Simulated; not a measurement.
MgS (F-43m) from a database structure, relaxed with r2SCAN, was run under altered settings. All numbers are computed, without spin polarisation but where a row says otherwise.

```yaml
crystal:
  lattice:
    - [0.00000, 2.83087, 2.83087]
    - [2.83087, 0.00000, 2.83087]
    - [2.83087, 2.83087, 0.00000]
  atoms:
    - { symbol: Mg, position: [0.00000, 0.00000, 0.00000] }
    - { symbol: S, position: [0.75000, 0.75000, 0.75000] }
```

The base run's other keys:
```yaml
kpoints:
  mp_grid: { grid: [6, 6, 6] }
hamiltonian:
  xc: pbe
scf:
  occupations: { method: fixed }
  n_extra_bands: 4
```

It takes 6 iterations with 893 plane waves at 420 eV and 16 k points, and leaves a mean stress of +1.09 GPa. The gap over this mesh is 3.466 eV. It ran on 4 threads of Intel(R) Xeon(R) Platinum 8488C (Sapphire Rapids) (shared host).

Outcomes, with energy and stress as changes against the base:

| setting | outcome | ΔF (meV/atom) | Δ mean stress (GPa) | gap on the mesh (eV) | iterations | wall time |
| --- | --- | --- | --- | --- | --- | --- |
| scf.eigensolver.kind: dense | converged | 0.0 | 0.00 | 3.466 | 6 | 18 s |
| basis.ecutwfc: 300 | converged, warned | +14.8 | 0.00 | 3.467 | 6 | 0.48 s |
| scf.mixing.beta: 1.0 | converged | 0.0 | 0.00 | 3.466 | 6 | 0.51 s |
| kpoints.mp_grid.grid: [2, 2, 2] | converged | +360 | +3.12 | 3.379 | 6 | 0.38 s |
| hamiltonian.xc: r2scan (cutoff then 500 eV) | converged | – | -1.08 | 4.142 | 6 | 1.2 s |
| accuracy: high | converged | 0.0 | 0.00 | 3.466 | 9 | 0.68 s |
| scf.occupations: methfessel_paxton 0.001 | converged | 0.0 | 0.00 | 3.466 | 6 | 0.64 s |
| scf.n_extra_bands: 1 | converged | 0.0 | 0.00 | 3.466 | 6 | 0.55 s |
| scf.occupations: gaussian 0.05 | converged | 0.0 | 0.00 | 3.466 | 6 | 0.62 s |
| basis.ecutwfc: 500 | converged | -0.2 | 0.00 | 3.466 | 7 | 0.65 s |
| kpoints.mp_grid.grid: [2, 4, 6] | converged, warned | +60 | +0.54 | 3.446 | 6 | 0.65 s |

A dash marks a value that wasn't obtained or can't be compared. Stress is positive in compression. Its mean hides that meshes of lower symmetry stress the axes unequally. The base took 0.48 s.

- basis.ecutwfc: 300. 531 plane waves in place of 893. The free energy moves by +14.8 meV an atom, the mean stress by 0.00 GPa and the gap on the mesh by +0.002 eV (to 3.467). The basis is too small: these are errors of the cutoff. Warned: cutoff below recommended.
- kpoints.mp_grid.grid: [2, 2, 2]. The free energy moves by +360 meV an atom, the mean stress by +3.12 GPa and the gap on the mesh by -0.086 eV (to 3.379). The mesh is too coarse.
- hamiltonian.xc: r2scan. The cutoff follows the functional, from 420 to 500 eV. The mean stress moves by -1.08 GPa and the gap on the mesh by +0.676 eV (to 4.142). It's another functional on the same cell, so totals aren't comparable.
- kpoints.mp_grid.grid: [2, 4, 6]. The free energy moves by +60 meV an atom, the mean stress by +0.54 GPa (single components by up to 1.4) and the gap on the mesh by -0.020 eV (to 3.446). The mesh breaks the crystal's symmetry, so the stress, and any force that symmetry no longer fixes, lose it too. The mesh is too coarse. Warned: symmetry narrowed by mesh.

Within 1 meV an atom, 0.1 GPa and 0.005 eV of the base stay: scf.eigensolver.kind: dense; scf.mixing.beta: 1.0; accuracy: high; scf.occupations: methfessel_paxton 0.001; scf.n_extra_bands: 1; scf.occupations: gaussian 0.05; basis.ecutwfc: 500.
